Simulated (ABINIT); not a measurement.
LiMoO2:

```xyz
4
Lattice="1.3846 0.7994 5.3498 -1.3846 0.7994 5.3498 0.0000 -1.5988 5.3498" Properties=species:S:1:pos:R:3 pbc="T T T"
Mo    0.0000    0.0000    0.0000
O     0.0000    0.0000   12.0950
O     0.0000    0.0000    3.9545
Li    0.0000    0.0000    8.0248
```

The cell comes from a database or a generator and needn't be the stable form of this composition.

| Quantity | Value |
| --- | --- |
| Program | ABINIT 10.8.3 (patched build) |
| Task | single point |
| Functional | PBE |
| Potentials or basis | JTH PAW PBE v2.0 |
| Cutoff | 626 eV |
| k mesh | 11 × 11 × 11 |
| Occupations | fermi-dirac, width 0.05 eV |
| Spin | no spin polarisation |

On this cell: pressure 4.2 GPa; largest force 0.029 eV/Å; band gap on the k mesh none (metal or under the smearing width).

The same run follows on a disturbed copy (atoms moved at random, drawn with an rms of 0.05 Å):

```
Mo O Li
1.0
     1.38464    0.79942    5.34983
    -1.38464    0.79942    5.34983
     0.00000   -1.59884    5.34983
Mo O Li
1 2 1
Direct
  0.02308 0.98872 0.99452
  0.74268 0.75801 0.76844
  0.26307 0.24315 0.23592
  0.45365 0.52978 0.51944
```

**Question.** What changes?

**Answer.** The energy (extrapolated to zero smearing) moves by +13.1 meV/atom; pressure 3.3 GPa; largest force 0.797 eV/Å; band gap on the k mesh none (metal or under the smearing width).

Forces in eV/Å, atoms in the order of the input:
```
Mo  -0.674 -0.285 -0.317
O    0.486  0.381 -0.234
O   -0.018 -0.179  0.483
Li   0.205  0.083  0.068
```

Stress tensor (GPa, compression positive):
```
5.40 1.31 2.90
1.31 2.71 2.99
2.90 2.99 1.73
```

Caveats: an odd number of electrons without spin polarisation forces a metal; a magnetic or distorted state may lie lower.

Cost: of two timed runs behind this (PBE single point; inputs of 4 atoms), the shorter took 6.8 min of wall time and the longer 30 min, on one thread of Arm Neoverse V1. Launch command: `abinit run.abi > log 2>&1`. The hosts were shared with other jobs, which can slow a run.
